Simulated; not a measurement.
# How much does the functional matter for the cell of CdGa₂Te₄?

The starting cell is an entry of the Crystallography Open Database (1955):

```yaml
crystal:
  lattice:
    - [-3.04650, 3.04650, 5.90500]
    - [3.04650, -3.04650, 5.90500]
    - [3.04650, 3.04650, -5.90500]
  atoms:
    - { symbol: Cd, position: [0.00000, 0.00000, 0.00000] }
    - { symbol: Ga, position: [0.75000, 0.25000, 0.50000] }
    - { symbol: Ga, position: [0.50000, 0.50000, 0.00000] }
    - { symbol: Te, position: [0.39500, 0.40500, 0.53000] }
    - { symbol: Te, position: [0.59500, 0.12500, 0.99000] }
    - { symbol: Te, position: [0.87500, 0.86500, 0.47000] }
    - { symbol: Te, position: [0.13500, 0.60500, 0.01000] }
```

Atoms and cell were relaxed at zero pressure with plane-wave PAW DFT (one set of PAW datasets, made under PBE, for all functionals; 420 eV, r2SCAN 500 eV; 6×6×6 Γ-centred mesh, fermi-dirac occupations of width 0.020 eV; no spin polarisation, no spin-orbit coupling, no dispersion correction), keeping the symmetry (I-4, No. 82).

Four functionals were used, LDA, PBEsol, PBE and r2SCAN. Their relaxed conventional cells, unnamed:

```csv
run,a (Å),c (Å),volume (Å³/atom)
A,6.267,12.012,33.70
B,6.219,11.880,32.82
C,6.026,11.674,30.28
D,6.105,11.785,31.37
```

Question: Which run is LDA's and which PBE's?

Answer: C is LDA, which overbinds and gives the smallest cell, and A is PBE, as a rule the largest. Of the two between, D is PBEsol and B is r2SCAN, an order that varies from crystal to crystal. Formation energies in eV an atom: LDA -0.314, PBEsol -0.326, PBE -0.383, r2SCAN -0.472.

Caveats: each relaxation keeps the start's symmetry, so a distorted cell may lie lower; computed cells are at 0 K with fixed nuclei; no spin-orbit coupling, which moves formation energies of heavy elements; the relaxed cell lies far from the entry, by an error of the functional or of the entry; formation energies are at zero smearing against the elements' usual phases under the same functional, gases as free molecules, uncorrected.

Timing: 5 timed runs behind this (inputs of 7 atoms) took 39 s to 1.7 min of wall time each (median 48 s), on 2 threads of AMD EPYC 9R45 (Zen 5). Launch command: `dft run input.yaml --threads 2 --pin off --max-ram 5632MiB --backend cpu --events-out ev --progress --plain --runs-dir out`. The hosts were shared, so the times are rough. The program was a development build.
